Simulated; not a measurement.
# SnPt: further runs on the relaxed cell

An exercise on one series of results from a longer session: the logs are not shown, and one member is left open.

Method: DFT PBE, scalar-relativistic, plane waves, PAW.

## The starting structure

It takes space group P6_3/mmc (No. 194, hexagonal). Conventional cell: a = 4.185 Å, b = 4.185 Å, c = 5.510 Å, α = 90.00°, β = 90.00°, γ = 120.00°. Sn (site symmetry -6m2) has 6 Pt at 2.78 Å as nearest neighbours. Around Pt (site symmetry -3m) lie 2 Pt at 2.76 Å and 6 Sn at 2.78 Å.

As a file:

```cif
data_structure
_symmetry_space_group_name_H-M 'P6_3/mmc'
_symmetry_Int_Tables_number 194
_cell_length_a 4.1849
_cell_length_b 4.1849
_cell_length_c 5.5101
_cell_angle_alpha 90.000
_cell_angle_beta 90.000
_cell_angle_gamma 120.000
_cell_volume 83.57
loop_
_atom_site_label
_atom_site_type_symbol
_atom_site_symmetry_multiplicity
_atom_site_Wyckoff_symbol
_atom_site_fract_x
_atom_site_fract_y
_atom_site_fract_z
_atom_site_occupancy
Sn1 Sn 2 c 0.33333 0.66667 0.25000 1
Pt1 Pt 2 a 0.00000 0.00000 0.00000 1
```

It is the result of an earlier relaxation at this level (volume 20.89 Å³/atom; gap on the mesh: none (metal)).

The first run:

Contents of input.yaml:

```yaml
crystal:
  lattice:
    - [4.1848680406, 0.0, 0.0]
    - [-2.0924340203, 3.6242020346, 0.0]
    - [0.0, 0.0, 5.5101335705]
  atoms:
    - { symbol: Sn, position: [0.3333333333, 0.6666666667, 0.25] }
    - { symbol: Sn, position: [0.6666666667, 0.3333333333, 0.75] }
    - { symbol: Pt, position: [0.0, 0.0, 0.0] }
    - { symbol: Pt, position: [0.0, 0.0, 0.5] }
basis:
  ecutwfc: 420
kpoints:
  mp_grid: { grid: [12, 12, 8] }
hamiltonian:
  xc: pbesol
scf:
  occupations: { method: gaussian, width: 0.1 }
output:
  forces: true
  stress: true
  eigenvalues: true
relax:
  adjacent_minimum: "off"
  f_tol: 0.005
  max_steps: 50
  cell: { stress_tol: 0.05 }
```

Run with:

```bash
> dft run input.yaml --threads 2 --pin off --max-ram 5120MiB --backend cpu --events-out ev --progress --plain --runs-dir out
```

Among the steps run: Relaxing with PBEsol; Relaxing with LDA; The cell under PBE+D3(BJ).

One of the session's tables, all rows but one given; the rest of the session is left out.

It belongs to the step «One structure, several functionals». 

| functional | a (Å) | b (Å) | c (Å) | volume (Å³/atom) |
| --- | --- | --- | --- | --- |
| PBE | 4.185 | 4.185 | 5.510 | 20.89 |
| PBEsol | 4.124 | 4.124 | 5.440 | 20.03 |
| LDA | ? | ? | ? | ? |
| PBE+D3(BJ) | 4.132 | 4.132 | 5.467 | 20.20 |

**Question.** Estimate the row for LDA.

As computed: a (Å): 4.092; b (Å): 4.092; c (Å): 5.405; volume (Å³/atom): 19.60. In the column «a (Å)» it is the lowest.

Wall times with 4 atoms in the input, where recorded: LDA cell relaxation, 33 s; PBEsol cell relaxation, 33 s; PBE+D3(BJ) cell relaxation, 33 s; PBE single point with spin-orbit coupling, 1.9 min. They ran on 2 threads (processor not recorded). The times give a sense of scale, and aren't a controlled comparison. The program was a development build.
